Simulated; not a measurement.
# MgTe (Fm-3m): relaxation of cell and atoms with PBEsol

Aim: the relaxation of cell and atoms of MgTe with PBEsol.

All numbers are computed with an electronic-structure code; they aren't measurements. Logs are shortened: lines on timing, memory, paths and dates and some standing lists are left out, and cuts for length are marked.

### Step 1. The structure

It takes space group Fm-3m (No. 225, cubic). The conventional cell has a = 5.945 Å, b = 5.945 Å, c = 5.945 Å, α = 90.00°, β = 90.00°, γ = 90.00°. Around Te (site symmetry m-3m) lie 6 Mg at 2.97 Å. Mg (site symmetry m-3m) is surrounded by 6 Te at 2.97 Å.

The cell comes from a database or a generator and needn't be the stable form of this composition.

### Step 2. Relaxation of cell and atoms, PBEsol

input.yaml

```yaml
crystal:
  lattice:
    - [0.0, 2.97239522, 2.97239522]
    - [2.97239522, 0.0, 2.97239522]
    - [2.97239522, 2.97239522, 0.0]
  atoms:
    - { symbol: Te, position: [0.5, 0.5, 0.5] }
    - { symbol: Mg, position: [0.0, 0.0, 0.0] }
hamiltonian:
  xc: pbesol
  pseudopotentials: { kind: paw }
kpoints:
  mp_grid: { grid: [8, 8, 8] }
scf:
  occupations: { method: fermi_dirac, width: 0.05 }
output:
  forces: true
  stress: true
  eigenvalues: true
  write_density: true
  write_potential: true
  elf: true
  volumetric_format: npy
relax:
  f_tol: 0.01
  max_steps: 40
  cell: { stress_tol: 0.05 }
```

Potentials or basis: built-in PAW.

Launch:

```console
> dft run input.yaml --threads 2 --pin off --max-ram 5632MiB --backend cpu --events-out ev --progress --plain --runs-dir out
```

What it wrote:

```text
Warning: RAYON_NUM_THREADS=2 ignored (pool sized by the plan → 2); use --threads N
Engine: dft, x86_64-unknown-linux-gnu
Pseudopotentials: kind: paw
Pseudopotential: Te, paw, valence charge 16, recommended cutoff 420 eV (normal), Te.paw
Pseudopotential: Mg, paw, valence charge 10, recommended cutoff 420 eV (normal), Mg.paw
Functional definition: PBEsol
  exchange = pbesol_x
  correlation = pbesol_c
Crystal: 2 atoms, lattice volume = 52.523 Å³
Basis set: ecut = 420 eV, 965 PW (Γ), exchange–correlation on 60×60×60 points (8 copies of the dense FFT grid, shifted against one another)
Bands: 17, of which v1, the nominal top of the filled ones, is band 13 counted from 1 (12 counted from 0)
Symmetry: 48 space group operations
Space group: Fm-3m (ITA 225), of the structure as read, at distance tolerance 3.7e-5 Å
k-points: 29 of 512
Non-local potential: Te, projectors of the file, l = 0: 2, l = 1: 2, l = 2: 2, l = 3: 2
Non-local potential: Mg, projectors of the file, l = 0: 3, l = 1: 2, l = 2: 1
PAW form: soft (Blöchl's): semilocal exchange-correlation on the pseudo side does not see the compensation charge
PAW frozen core: Te, regenerated for the run's functional, and the local potential with it (the file was generated under x = pbe(κ = 0.804, μ = 0.2195149727645171), c = pbe(β = 0.06672455060314922))
PAW frozen core: Mg, regenerated for the run's functional, and the local potential with it (the file was generated under x = pbe(κ = 0.804, μ = 0.2195149727645171), c = pbe(β = 0.06672455060314922))
PAW one-centre angular grid: Te, 590 points (default); XC on 64 Gauss nodes
PAW one-centre angular grid: Mg, 110 points (default); XC on 64 Gauss nodes
Initial density: superposition of atomic densities (neutral atoms: chi_scale 0, normalization atom), corrected by the library's trained network
Initial wavefunctions: pseudopotential atomic-orbital guess
Functional: x = pbesol(κ = 0.804, μ = 0.12345679012345678), c = pbesol(β = 0.046)
SCF iter   1: F=—  HF=-8815.221217 eV  |F-HF|=—  |Δ(HF+E_count)|=         —  Δρ=2.49e-3  dr2=4.24e-3  ethr=1.77e-3  ⟨swp⟩=5.9  Hψ=2585  notcnv=0
preconditioner: auto → none  [insulator: Δε(μ)=0.409 eV  Ē_g=9.495 eV  σ=0.050 eV  W_gap=0.96  n_scr=14 (ndim 8)  ℏωp=14.5 eV  f_vac=0.000  D(μ)=0.02/eV (n_scr^D=0)  ε∞_Penn≈3.3]
SCF iter   2: F=—  HF=-8815.218381 eV  |F-HF|=—  |Δ(HF+E_count)|=   2.84e-3  Δρ=1.13e-3  dr2=5.30e-4  ethr=1.63e-5  ⟨swp⟩=2.0  Hψ=1008  notcnv=0
SCF iter   3: F=—  HF=-8815.218458 eV  |F-HF|=—  |Δ(HF+E_count)|=   7.75e-5  Δρ=2.81e-4  dr2=3.00e-5  ethr=2.04e-6  ⟨swp⟩=2.0  Hψ=870  notcnv=0
SCF iter   4: F=—  HF=-8815.218461 eV  |F-HF|=—  |Δ(HF+E_count)|=   2.71e-6  Δρ=1.11e-4  dr2=6.48e-6  ethr=1.15e-7  ⟨swp⟩=2.0  Hψ=870  notcnv=0
SCF iter   5: F=—  HF=-8815.218459 eV  |F-HF|=—  |Δ(HF+E_count)|=   2.06e-6  Δρ=3.82e-5  dr2=5.98e-7  ethr=2.49e-8  ⟨swp⟩=2.0  Hψ=754  notcnv=0
SCF iter   6: F=-8815.218458 eV  HF=-8815.218458 eV  |F-HF|=2.67e-8  |Δ(HF+E_count)|=   1.78e-7  Δρ=9.15e-6  dr2=3.46e-8  ethr=3.85e-10  ⟨swp⟩=10.0  Hψ=3739  notcnv=0
SCF 1 converged in 6 iterations: F = -8815.218458 eV  dr2 = 3.46e-8
relax step   1: F+E_penalty+E_count = -8815.21845845 eV  Δ(F+E_penalty+E_count) = +0.000e0 eV  max|allowed force component| = 1.390e-29 eV/Å  Δτ_max = 0.0000 Å  P = -0.947 GPa  Ω = 52.523 Å³  (6 SCF iters, dr2 threshold 1.00e-7 eV, accepted)
Crystal: 2 atoms, lattice volume = 51.168 Å³
Initial density: handed on by an earlier stage of this run
Initial wavefunctions: those handed on with the density
iter 1 solved again at ethr=1.12e-6 eV; its pass at ethr=3.10e-3 eV (dr2=2.91e-4 eV) is discarded
SCF iter   1: F=—  HF=-8815.221492 eV  |F-HF|=—  |Δ(HF+E_count)|=         —  Δρ=6.12e-4  dr2=3.08e-4  ethr=1.12e-6  ⟨swp⟩=2.0  Hψ=3463  notcnv=0
preconditioner: auto → none  [insulator: Δε(μ)=0.439 eV  Ē_g=9.639 eV  σ=0.050 eV  W_gap=0.97  n_scr=14 (ndim 8)  ℏωp=14.7 eV  f_vac=0.000  D(μ)=0.01/eV (n_scr^D=0)  ε∞_Penn≈3.3]
SCF iter   2: F=—  HF=-8815.221369 eV  |F-HF|=—  |Δ(HF+E_count)|=   1.23e-4  Δρ=2.66e-4  dr2=3.57e-5  ethr=1.12e-6  ⟨swp⟩=2.0  Hψ=836  notcnv=0
SCF iter   3: F=—  HF=-8815.221365 eV  |F-HF|=—  |Δ(HF+E_count)|=   4.24e-6  Δρ=9.95e-5  dr2=3.71e-6  ethr=1.37e-7  ⟨swp⟩=2.0  Hψ=712  notcnv=0
SCF iter   4: F=-8815.221365 eV  HF=-8815.221365 eV  |F-HF|=6.17e-9  |Δ(HF+E_count)|=   4.14e-7  Δρ=1.31e-5  dr2=8.90e-8  ethr=7.69e-10  ⟨swp⟩=8.6  Hψ=3944  notcnv=0
SCF 2 converged in 4 iterations: F = -8815.221365 eV  dr2 = 8.90e-8
relax step   2: F+E_penalty+E_count = -8815.22136514 eV  Δ(F+E_penalty+E_count) = -2.907e-3 eV  max|allowed force component| = 5.588e-30 eV/Å  Δτ_max = 0.0000 Å  P = +0.322 GPa  Ω = 51.168 Å³  energy of the carried Pulay correction = +1.412e-4 eV  (4 SCF iters, dr2 threshold 2.00e-7 eV, accepted)
Crystal: 2 atoms, lattice volume = 51.505 Å³
iter 1 solved again at ethr=7.34e-8 eV; its pass at ethr=3.10e-3 eV (dr2=1.91e-5 eV) is discarded
SCF iter   1: F=—  HF=-8815.221662 eV  |F-HF|=—  |Δ(HF+E_count)|=         —  Δρ=1.53e-4  dr2=2.08e-5  ethr=7.34e-8  ⟨swp⟩=3.0  Hψ=3272  notcnv=0
preconditioner: auto → none  [insulator: Δε(μ)=0.454 eV  Ē_g=9.613 eV  σ=0.050 eV  W_gap=0.97  n_scr=14 (ndim 8)  ℏωp=14.6 eV  f_vac=0.000  D(μ)=0.01/eV (n_scr^D=0)  ε∞_Penn≈3.3]
SCF iter   2: F=—  HF=-8815.221656 eV  |F-HF|=—  |Δ(HF+E_count)|=   5.62e-6  Δρ=6.34e-5  dr2=2.19e-6  ethr=7.34e-8  ⟨swp⟩=2.0  Hψ=837  notcnv=0
SCF iter   3: F=—  HF=-8815.221656 eV  |F-HF|=—  |Δ(HF+E_count)|=   2.67e-7  Δρ=2.48e-5  dr2=2.44e-7  ethr=8.42e-9  ⟨swp⟩=2.0  Hψ=691  notcnv=0
SCF iter   4: F=-8815.221656 eV  HF=-8815.221656 eV  |F-HF|=2.91e-10  |Δ(HF+E_count)|=   1.16e-8  Δρ=3.16e-6  dr2=5.28e-9  ethr=7.69e-10  ⟨swp⟩=9.5  Hψ=3490  notcnv=0
SCF 3 converged in 4 iterations: F = -8815.221656 eV  dr2 = 5.28e-9
relax step   3: F+E_penalty+E_count = -8815.22165573 eV  Δ(F+E_penalty+E_count) = -2.906e-4 eV  max|allowed force component| = 1.056e-29 eV/Å  Δτ_max = 0.0000 Å  P = -0.010 GPa  Ω = 51.505 Å³  energy of the carried Pulay correction = +1.057e-4 eV  (4 SCF iters, dr2 threshold 2.00e-7 eV, accepted)
Initial wavefunctions: pseudopotential atomic-orbital guess (no wavefunctions were taken with the density)
iter 1 solved again at ethr=4.75e-7 eV; its pass at ethr=3.10e-3 eV (dr2=1.24e-4 eV) is discarded
SCF iter   1: F=—  HF=-8815.221544 eV  |F-HF|=—  |Δ(HF+E_count)|=         —  Δρ=1.39e-5  dr2=1.73e-8  ethr=4.75e-7  ⟨swp⟩=3.0  Hψ=3891  notcnv=0
eigensolver tolerance schedule: the retry pair's looser diagonalisation over-reported the residual by 7161.81 of it (diagonalisation noise at an unbounded share of the residual, at the tolerance the schedule requests for it); recorded, not acted on — ethr = c·dr2/N_el stays at c = 1.0e-1
preconditioner: auto → none  [insulator: Δε(μ)=0.450 eV  Ē_g=9.612 eV  σ=0.050 eV  W_gap=0.97  n_scr=14 (ndim 8)  ℏωp=14.6 eV  f_vac=0.000  D(μ)=0.01/eV (n_scr^D=0)  ε∞_Penn≈3.3]
SCF iter   2: F=—  HF=-8815.221546 eV  |F-HF|=—  |Δ(HF+E_count)|=   1.91e-6  Δρ=6.42e-6  dr2=8.03e-9  ethr=6.64e-11  ⟨swp⟩=3.0  Hψ=1115  notcnv=0
SCF iter   3: F=—  HF=-8815.221546 eV  |F-HF|=—  |Δ(HF+E_count)|=   3.41e-9  Δρ=1.95e-6  dr2=1.37e-9  ethr=3.09e-11  ⟨swp⟩=2.0  Hψ=609  notcnv=0
SCF iter   4: F=—  HF=-8815.221546 eV  |F-HF|=—  |Δ(HF+E_count)|=  2.49e-10  Δρ=6.42e-7  dr2=1.11e-10  ethr=5.27e-12  ⟨swp⟩=2.0  Hψ=752  notcnv=0
SCF iter   5: F=-8815.221546 eV  HF=-8815.221546 eV  |F-HF|=7.28e-12  |Δ(HF+E_count)|=  2.91e-11  Δρ=9.42e-8  dr2=8.80e-12  ethr=1.00e-12  ⟨swp⟩=5.1  Hψ=2505  notcnv=0
SCF 4 converged in 5 iterations: F = -8815.221546 eV  dr2 = 8.80e-12
relax step   4: F+E_penalty+E_count = -8815.22154580 eV  Δ(F+E_penalty+E_count) = +1.099e-4 eV  max|allowed force component| = 8.135e-30 eV/Å  Δτ_max = 0.0000 Å  P = -0.010 GPa  Ω = 51.505 Å³  stress off target by 1.01e-2 GPa  SCF on the basis re-selected at this cell (its energy is not comparable with the rows above)  (5 SCF iters)
basis re-selected at this cell: Δ(F+E_penalty+E_count) = +1.099e-4 eV, ΔP = +0.000 GPa vs the last step (what re-selecting the basis moved, of the pressure what is left beyond the Pulay correction that the steps carried, after the strain that the cell walked since its last selection, with what the two solves' SCF thresholds leave and, on support functions, any second-order correction that the steps lacked; it is no measure of the basis error at this ecutwfc). This SCF's stress stands 1.01e-2 GPa from its target on what of the cell is left free (relax.cell.stress_tol is 5.00e-2 GPa) and its largest allowed force component is 8.14e-30 eV/Å (relax.f_tol is 1.00e-2 eV/Å): within both
SCF converged after 5 iterations
Free energy (F): -8815.221546 eV
Harris-Foulkes:  -8815.221546 eV  (|F-HF|=7.28e-12)
Internal energy: -8815.221394 eV  (E = F + TS)
E sigma→0 (E₀):  -8815.221470 eV
Entropy (-TS):   -0.000152 eV (-0.076 meV/atom)
Fermi energy:    8.108315 eV
--- Per-component energies (eV) ---
  E_band       = -594.657663
  E_kinetic    = 257.961486
  E_local      = -2765.474043  (includes V_loc(G=0)·N_el)
  E_nonlocal   = -211.296790
  E_hartree    = 1337.923601
  E_xc         = -152.828490
  E_vxc        = -142.454073  (∫ρ·V_xc dr)
  E_paw        = -4867.109080  (= ΣΔE_a)
  E_vpaw       = -409.241310  (= ΣTr[D̂ρ^β])
  E_aug_tail   = -0.000209  (compensation charges beyond the density's cutoff)
  E_ewald      = -2414.831546
  E_core_change = 0.433677  (= ΣΔE_core)
  E_smearing   = -0.000152  (= −TS)
  E_closure    = -0.000000  (closes the sum)
  Σ components = -8815.221546   (vs F -8815.221546, Δ=0.00e0)
--- Forces (eV/Å), atoms counted from 1 ---
  atom   1  Te     0.00000000    -0.00000000     0.00000000
  atom   2  Mg    -0.00000000     0.00000000    -0.00000000
  max |Σ_I F_I| component: 1.53e-29 eV/Å
--- Stress (GPa, compression-positive) ---
       -0.010055      -0.000000      -0.000000
       -0.000000      -0.010055       0.000000
       -0.000000       0.000000      -0.010055
  P = ⅓ Tr σ = -0.0101 GPa (-0.101 kbar)
--- Band table (eV; the first three rows and the last of 29) ---
  k-point 0: bands = ["-67.8338", "-34.7734", "-34.7734", "-34.7734", "-27.8573", "-27.8573", "-27.8448", "-27.8448", "-27.8448", "-3.7255", "7.8476", "7.8476", "7.8476", "10.0934", "13.8217", "13.8217", "13.8217"]
  k-point 1: bands = ["-67.8338", "-34.7736", "-34.7735", "-34.7735", "-27.8572", "-27.8572", "-27.8446", "-27.8445", "-27.8445", "-3.5919", "6.6059", "7.7518", "7.7518", "10.9756", "13.6450", "13.9993", "13.9993"]
  k-point 2: bands = ["-67.8338", "-34.7740", "-34.7736", "-34.7736", "-27.8570", "-27.8570", "-27.8444", "-27.8439", "-27.8439", "-3.2267", "4.8228", "7.5486", "7.5486", "11.2681", "13.2318", "13.2318", "14.4265"]
  k-point 28: bands = ["-67.8337", "-34.7742", "-34.7742", "-34.7740", "-27.8578", "-27.8562", "-27.8437", "-27.8437", "-27.8416", "-2.1461", "4.5067", "4.5067", "5.0369", "11.1715", "13.1530", "14.2183", "14.2183"]
--- Relaxed structure (3 steps of the walk, 3 accepted, 1 SCFs on fresh bases) ---
  F+E_penalty+E_count = -8815.22154580 eV   max|allowed force component| = 8.135e-30 eV/Å   (the final SCF, on the basis selected at the relaxed cell)
  cell:  # Å, volume = 51.5050 Å³
    - [-3.821529024671693e-35, 2.953065591147577, 2.953065591147577]
    - [2.953065591147577, 2.675070317270184e-34, 2.953065591147577]
    - [2.953065591147577, 2.953065591147577, -1.9107645123358462e-34]
  atoms:
    - { symbol: Te, position: [0.5, 0.5, 0.5] }
    - { symbol: Mg, position: [4.7245531426599226e-36, -4.049616979425422e-36, -4.049616979430333e-36] }
```

Wall time 1.4 s (2 threads of AMD EPYC 9R45 (Zen 5), shared host); peak memory 0.41 GiB.

What came out:

```yaml
Free_energy: -8815.2215 eV
Relaxed_volume: 25.75 Å³/atom
Relaxed_cell: a = 4.176 Å, b = 4.176 Å, c = 4.176 Å, α = 60.00°, β = 60.00°, γ = 60.00°
Space_group_after_relaxing_to_0.05_Å: Fm-3m (No. 225)
Energy_gained_by_relaxing: 1.5 meV/atom
Ionic_steps: 4
Pressure_after_relaxing: 0.0 GPa
Band_gap_on_the_k_mesh: 0.45 eV, indirect (least direct gap 2.25 eV)
```

The path:
| step | energy change (eV) | largest force (eV/Å) | volume (Å³) |
| --- | --- | --- | --- |
| 1 | 0.0000 | 0.0000 | 52.52 |
| 2 | -0.0029 | 0.0000 | 51.17 |
| 3 | -0.0032 | 0.0000 | 51.51 |
| 4 | -0.0031 | 0.0000 | 51.51 |

Final structure:
```xyz
2
Lattice="0.0000 2.9531 2.9531 2.9531 0.0000 2.9531 2.9531 2.9531 0.0000" Properties=species:S:1:pos:R:3 pbc="T T T"
Te    2.9531    2.9531    2.9531
Mg    0.0000    0.0000    0.0000
```

Levels at points of the mesh, in eV from the valence-band top:
```csv
k point,band 10,band 11,band 12,band 13,band 14,band 15,band 16,band 17
"(0.00, 0.00, 0.00)",-11.57,0.00,0.00,0.00,2.25,5.97,5.97,5.97
"(0.00, 0.00, -0.50)",-10.39,-4.97,-0.54,-0.54,3.11,4.44,4.44,6.14
"(0.00, -0.50, -0.50)",-10.03,-4.22,-1.88,-1.88,0.45,2.96,10.15,10.15
```

Caveat: the plane-wave basis is chosen anew once the cell has moved, so the energies of steps on either side of that aren't comparable; spin-orbit coupling is left out, which moves the levels of the heavy elements; the PAW data sets come from PBE, with cores solved anew for the run's functional, which leaves a small shift of forces and pressure. A k mesh can miss the band edges.
